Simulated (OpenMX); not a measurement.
# Cr (I4/mmm) in OpenMX: single point with PBE

Aim: the single point of Cr with PBE.

Everything below comes from runs of OpenMX 3.8.5. Logs are shortened: lines on timing, memory, paths and dates and some standing lists are left out, and cuts for length are marked.

## Step 1: Starting point

The structure is tetragonal, space group I4/mmm (No. 139). The conventional cell has a = 3.088 Å, b = 3.088 Å, c = 2.969 Å, α = 90.00°, β = 90.00°, γ = 90.00°. Cr (site symmetry 4/mmm) has 10 Cr at 2.64 to 2.97 Å as nearest neighbours.

This isn't the form of Cr at room conditions, which is bcc.

## Step 2: Single point, PBE, collinear spin, ferromagnetic start

Contents of Cr.dat:

```
System.CurrrentDirectory             ./
System.Name                          Cr
DATA.PATH                            ./DFT_DATA13
level.of.stdout                      1
level.of.fileout                     0
Species.Number                       1
<Definition.of.Atomic.Species
  Cr  Cr6.0-s3p2d2           Cr_PBE13
Definition.of.Atomic.Species>

Atoms.Number                         1
Atoms.SpeciesAndCoordinates.Unit     FRAC
<Atoms.SpeciesAndCoordinates
    1  Cr    0.0000000000    0.0000000000    0.0000000000   8.500  5.500
Atoms.SpeciesAndCoordinates>

Atoms.UnitVectors.Unit               Ang
<Atoms.UnitVectors
    -1.5438276647    1.5438276647    1.4844496776
     1.5438276647   -1.5438276647    1.4844496776
     1.5438276647    1.5438276647   -1.4844496776
Atoms.UnitVectors>

scf.XcType                           GGA-PBE
scf.SpinPolarization                 on
scf.ElectronicTemperature            580.226
scf.energycutoff                     400.0
scf.maxIter                          160
scf.EigenvalueSolver                 band
scf.Kgrid                            9 9 9
scf.Mixing.Type                      rmm-diisk
scf.Init.Mixing.Weight               0.01
scf.Min.Mixing.Weight                0.001
scf.Max.Mixing.Weight                0.2
scf.Mixing.History                   40
scf.Mixing.StartPulay                15
scf.criterion                        1.0e-8
scf.stress.tensor                    on
MD.Type                              nomd
```

Potentials or basis: OpenMX 2013 PBE set, Cr6.0-s3p2d2, grid cutoff 400 Ry.

Command:

```console
$ openmx Cr.dat -nt 1 > Cr.std
```

Cr.out:

```text
Required cutoff energy (Ryd) for 3D-grids = 400.0000
      Used cutoff energy (Ryd) for 3D-grids = 377.1566, 377.1566, 422.6705
  Num. of grids of a-, b-, and c-axes = 25, 25, 27

  Num.Grid1.    25
  Num.Grid2.    25
  Num.Grid3.    27

  Cell_Volume =     95.503572257697 (Bohr^3)
  GridVol     =      0.005659470949 (Bohr^3)
  Cell vectors (bohr) of the grid cell (gtv)
    gtv_a = -0.116696450395,  0.116696450395,  0.112208125380
    gtv_b =  0.116696450395, -0.116696450395,  0.112208125380
    gtv_c =  0.108052268884,  0.108052268884, -0.103896412389
    |gtv_a| =  0.199566496363
    |gtv_b| =  0.199566496363
    |gtv_c| =  0.184783792929

***********************************************************

***********************************************************
                  SCF history at MD= 1
***********************************************************

   SCF=   1  NormRD=  1.000000000000  Uele= -17.863100595861
   SCF=   2  NormRD=  2.941730314966  Uele= -17.868365941777
   SCF=   3  NormRD=  2.940115231701  Uele= -17.868876168038
   SCF=   4  NormRD=  2.642599703124  Uele= -17.967232666902
   SCF=   5  NormRD=  2.470552130062  Uele= -18.026797890677
   SCF=   6  NormRD=  2.337265005225  Uele= -18.069882439512
   SCF=   7  NormRD=  2.231401184840  Uele= -18.104652034307
   SCF=   8  NormRD=  2.130739225484  Uele= -18.134744003661
   SCF=   9  NormRD=  2.042895276851  Uele= -18.162103987358
   SCF=  10  NormRD=  1.974495251655  Uele= -18.187464311803
[... 13 lines left out ...]
   SCF=  24  NormRD=  0.001388473302  Uele= -18.304053849269
   SCF=  25  NormRD=  0.000779660983  Uele= -18.303858935942
   SCF=  26  NormRD=  0.000375945487  Uele= -18.303951424814
   SCF=  27  NormRD=  0.000108039037  Uele= -18.303964669617
   SCF=  28  NormRD=  0.000037619189  Uele= -18.303962361240
   SCF=  29  NormRD=  0.000009939196  Uele= -18.303959802455
   SCF=  30  NormRD=  0.000002467942  Uele= -18.303959296691
   SCF=  31  NormRD=  0.000000980416  Uele= -18.303959232682
   SCF=  32  NormRD=  0.000000555078  Uele= -18.303959261214
   SCF=  33  NormRD=  0.000000225121  Uele= -18.303959264368

***********************************************************
        Total energy (Hartree) at MD = 1
***********************************************************

  Uele.        -18.303959264368

  Ukin.         39.649669765867
  UH0.        -851.116028557569
  UH1.           0.005014616074
  Una.         -39.212329200247
  Unl.          -5.108540135582
  Uxc0.         -5.605211769190
  Uxc1.         -5.605211824657
  Ucore.       779.506562092841
  Uhub.          0.000000000000
  Ucs.           0.000000000000
  Uzs.           0.000000000000
  Uzo.           0.000000000000
  Uef.           0.000000000000
  UvdW           0.000000000000
  Utot.        -87.486075012463

  Note:
[... 19 lines left out ...]
  (see also PRB 72, 045121(2005) for the energy contributions)

  Chemical potential (Hartree)      -0.218492910025

***********************************************************
           Eigenvalues (Hartree) of SCF KS-eq.
***********************************************************

   Chemical Potential (Hatree) =  -0.21849291002486
   Number of States            =  14.00000000000008
   Eigenvalues
              Up-spin           Down-spin

   kloop=0
   k1=  -0.44444 k2=  -0.44445 k3=  -0.44444

    1   -2.85705875830149  -2.85705876234672
    2   -1.81028218585330  -1.81028218896420
    3   -1.80929811254588  -1.80929811592908
    4   -1.80662397269539  -1.80662397627026
    5   -0.32850815588790  -0.32850814748464
    6   -0.32535384715341  -0.32535383914687
    7   -0.19502474041483  -0.19502474186862
    8   -0.16152923289116  -0.16152923623603
    9   -0.15846720876001  -0.15846721176548
   10    0.07989852721309   0.07989853926486
   11    0.09519403314755   0.09519404505509
   12    0.14073718349032   0.14073719537090
   13    0.42417205692727   0.42417206917329
   14    0.46209534602748   0.46209535814128
   [... 5 higher levels ...]

   kloop=1
   k1=  -0.44444 k2=  -0.44445 k3=  -0.33333

    1   -2.85780415086757  -2.85780415490274
    2   -1.81198588609672  -1.81198588916018
    3   -1.80770312355428  -1.80770312716432
    4   -1.80381031174098  -1.80381031520889
    5   -0.31246923663720  -0.31246922890262
    6   -0.30698353612736  -0.30698352749081
    7   -0.23886207045502  -0.23886207005528
    8   -0.18622746784332  -0.18622746895486
    9   -0.15842279706524  -0.15842280028123
   10    0.00738996494272   0.00738997517820
   11    0.07610336315257   0.07610337176513
   12    0.20513459867886   0.20513460949197
   13    0.58782738347816   0.58782739620072
   14    0.66492385502522   0.66492386805258
   [... 5 higher levels ...]

   [... 362 further k-points ...]

   kloop=364
   k1=   0.00000 k2=  -0.00000 k3=   0.00000

    1   -2.86262322153036  -2.86262322547385
    2   -1.79791902936273  -1.79791903276892
    3   -1.79790691939050  -1.79790692275517
    4   -1.79714617362566  -1.79714617772668
    5   -0.47741093399527  -0.47741091669417
    6   -0.25082467773359  -0.25082467822307
    7   -0.24167307141180  -0.24167307329860
    8   -0.24088764426998  -0.24088764593863
    9   -0.19359273156802  -0.19359272939084
   10   -0.18473634969216  -0.18473634786348
   11    1.09447018621444   1.09447019286323
   12    1.09476360307030   1.09476360967506
   13    1.12228654331696   1.12228655043205
   14    1.20790652206447   1.20790652728218
   [... 5 higher levels ...]

***********************************************************
                   Mulliken populations
***********************************************************

  Total spin moment (muB)   0.000000011

                    Up spin      Down spin     Sum           Diff
      1   Cr      7.000000006  6.999999994  14.000000000   0.000000011

 Sum of MulP: up   =     7.00000 down          =     7.00000
              total=    14.00000 ideal(neutral)=    14.00000

  Decomposed Mulliken populations

    1   Cr          Up spin      Down spin     Sum           Diff
            multiple
  s           0    0.994081276  0.994081276   1.988162552   0.000000001
   sum over m      0.994081276  0.994081276   1.988162552   0.000000001
  s           1    0.326768236  0.326768232   0.653536468   0.000000004
   sum over m      0.326768236  0.326768232   0.653536468   0.000000004
  s           2    0.000226124  0.000226123   0.000452247   0.000000000
   sum over m      0.000226124  0.000226123   0.000452247   0.000000000
   sum over m+mul  1.321075635  1.321075631   2.642151266   0.000000005
  px          0    0.989131910  0.989131909   1.978263819   0.000000001
  py          0    0.989131909  0.989131908   1.978263818   0.000000001
  pz          0    0.988983371  0.988983370   1.977966742   0.000000001
   sum over m      2.967247190  2.967247188   5.934494378   0.000000002
  px          1    0.132731599  0.132731588   0.265463188   0.000000011
  py          1    0.132731595  0.132731584   0.265463179   0.000000011
  pz          1    0.135949260  0.135949248   0.271898508   0.000000011
   sum over m      0.401412454  0.401412421   0.802824875   0.000000033
   sum over m+mul  3.368659644  3.368659609   6.737319253   0.000000036
  d3z^2-r^2   0    0.384989453  0.384989451   0.769978904   0.000000002
  dx^2-y^2    0    0.365351018  0.365351018   0.730702036  -0.000000000
  dxy         0    0.536661972  0.536661978   1.073323950  -0.000000007
  dxz         0    0.525193810  0.525193824   1.050387634  -0.000000014
  dyz         0    0.525193770  0.525193785   1.050387555  -0.000000014
   sum over m      2.337390023  2.337390056   4.674780079  -0.000000034
  d3z^2-r^2   1   -0.010388024 -0.010388026  -0.020776050   0.000000002
  dx^2-y^2    1   -0.010182857 -0.010182860  -0.020365717   0.000000003
  dxy         1   -0.002316793 -0.002316793  -0.004633587   0.000000000
  dxz         1   -0.002118813 -0.002118813  -0.004237627   0.000000000
  dyz         1   -0.002118809 -0.002118809  -0.004237618   0.000000000
   sum over m     -0.027125297 -0.027125301  -0.054250598   0.000000005
   sum over m+mul  2.310264726  2.310264755   4.620529481  -0.000000029

***********************************************************
       xyz-coordinates (Ang) and forces (Hartree/Bohr)
***********************************************************

<coordinates.forces
  1
    1    Cr     0.00000   0.00000   0.00000  -0.000000000000  0.000000000000  0.000000000000
coordinates.forces>

***********************************************************
       Fractional coordinates of the final structure
***********************************************************

     1     Cr     0.00000000000000   0.00000000000000   0.00000000000000
```

Run time: 60 s. Hardware: 1 thread of Arm Neoverse V1, shared host; peak memory 0.33 GiB.

Results:

```yaml
Free_energy: -2380.6246 eV
Pressure: -34.4 GPa
Band_gap_on_the_k_mesh: none (metal or under the smearing width)
Net_moment: 0.00 μB per cell
```

Caveat: the cell as given lies far from equilibrium; the starting moments collapsed, and a magnetic state may lie lower; the basis of atomic orbitals isn't converged, which shifts pressures, moduli and gaps.
